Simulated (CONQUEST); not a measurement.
## ZrSe2 under changes of volume

One of the cells (25.784 Å³/atom); the others are scaled copies at fixed shape and fractional positions:

```
Zr Se
1.0
     3.79800    0.00000    0.00000
     0.00000    6.19200    0.00000
     0.00000    0.00000    6.57833
Zr Se
2 4
Direct
  0.00000 0.00000 0.00000
  0.50000 0.00000 0.50000
  0.00000 0.75000 0.33333
  0.50000 0.75000 0.83333
  0.00000 0.25000 0.66667
  0.50000 0.25000 0.16667
```

- Program: CONQUEST 1.3
- Functional: PBEsol
- Potentials or basis: PseudoDojo NC PBEsol, DZP, grid of 36 × 60 × 64 points
- k mesh: 7 × 5 × 4
- Occupations: fermi-dirac, width 0.05 eV
- Spin: no spin polarisation

| volume (Å³/atom) | energy over the lowest point (meV/atom) | pressure (GPa) | gap on the mesh (eV) | largest force (eV/Å) |
| --- | --- | --- | --- | --- |
| 24.237 | 17.26 | 4.7 | 0.18 | 1.026 |
| 24.753 | 5.40 | 2.6 | 0.21 | 0.748 |
| 25.268 | 0.00 | 0.7 | 0.23 | 0.494 |
| 25.784 | 0.52 | -1.0 | 0.26 | 0.272 |
| 26.300 | 5.86 | -2.3 | 0.28 | 0.053 |
| 26.815 | 15.53 | -3.7 | 0.30 | 0.155 |
| 27.331 | ? | ? | ? | ? |

Question: What does the run at 27.331 Å³/atom give?

Answer: Energy over the lowest point 29.21 meV/atom; pressure -4.8 GPa; gap on the mesh 0.32 eV; largest force 0.329 eV/Å.

Worked out: A Birch-Murnaghan fit of order 3 (a polynomial in V^(-2/3)) to the other rows has its minimum at 25.48 Å³/atom with B0 = V·E''(V) = 83 GPa and B' = 6.1 at fixed shape and positions, which overstates the stiffness. It gives 28.92 meV/atom at 27.331 Å³/atom, against the run's 29.21, and -dE/dV = -4.7 GPa, against -4.8. A straight line through the other rows of the gap, of slope 1.19 eV per unit of ln V, extrapolates to 0.33 eV, against the run's 0.32.

Energies are extrapolated to zero smearing.

Caveats: an odd mesh through Γ misses points on the zone boundary, where band edges often lie; this functional lacks dispersion, which binds the layers, so the pressure and a relaxed spacing across them are unreliable; the basis of atomic orbitals isn't converged, which shifts pressures, moduli and gaps; forces of over 1 eV/Å show positions far from the minimum, so gaps and moduli don't describe the material at rest (some runs). Spin-orbit coupling on Se, Zr is left out.

Timing: 7 timed runs behind this (PBEsol equation of state) took 2.7 to 3.2 min of wall time each (median 2.9 min), on one thread of AMD EPYC 7R43 (Zen 3). Launch command: `OMP_NUM_THREADS=1 Conquest`. The hosts were shared with other jobs, which can slow a run.
